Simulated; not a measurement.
Cu3Sn:

```
Sn Cu
1.0
     0.00000    3.08303    3.08303
     3.08303    0.00000    3.08303
     3.08303    3.08303    0.00000
Sn Cu
1 3
Direct
  0.00000 0.00000 0.00000
  0.25000 0.25000 0.25000
  0.75000 0.75000 0.75000
  0.50000 0.50000 0.50000
```

The cell comes from a database or a generator and needn't be the stable form of this composition.

Base run:

```yaml
Program: an electronic-structure code
Functional: PBEsol
Potentials_or_basis: built-in PAW
Cutoff: "420 eV (not typed: the program's choice for these potentials)"
k_mesh: 8 × 8 × 8
Occupations: fermi-dirac, width 0.05 eV
Spin: no spin polarisation
```

Its results: band gap on the k mesh none (metal or under the smearing width); pressure -6.1 GPa.

**Question.** The run is repeated on the same cell with these changes: k mesh from 8 × 8 × 8 to 4 × 4 × 4. What comes out?

**Answer.** Band gap on the k mesh none (metal or under the smearing width); pressure -7.2 GPa.

Caveats: some runs use coarse meshes; spin-orbit coupling is left out, which moves the levels of the heavy elements; the PAW data sets come from PBE, with cores solved anew for the run's functional, which leaves a small shift of forces and pressure.

Of two timed runs behind this (PBEsol band structure; inputs of 4 atoms), the shorter needed 3.9 s of wall time and the longer 7.3 s, on 2 threads of Arm Neoverse V2. Launch command: `dft run input.yaml --threads 2 --pin off --max-ram 5632MiB --backend cpu --events-out ev --progress --plain --runs-dir out`. The hosts were shared with other jobs. The program was a development build.
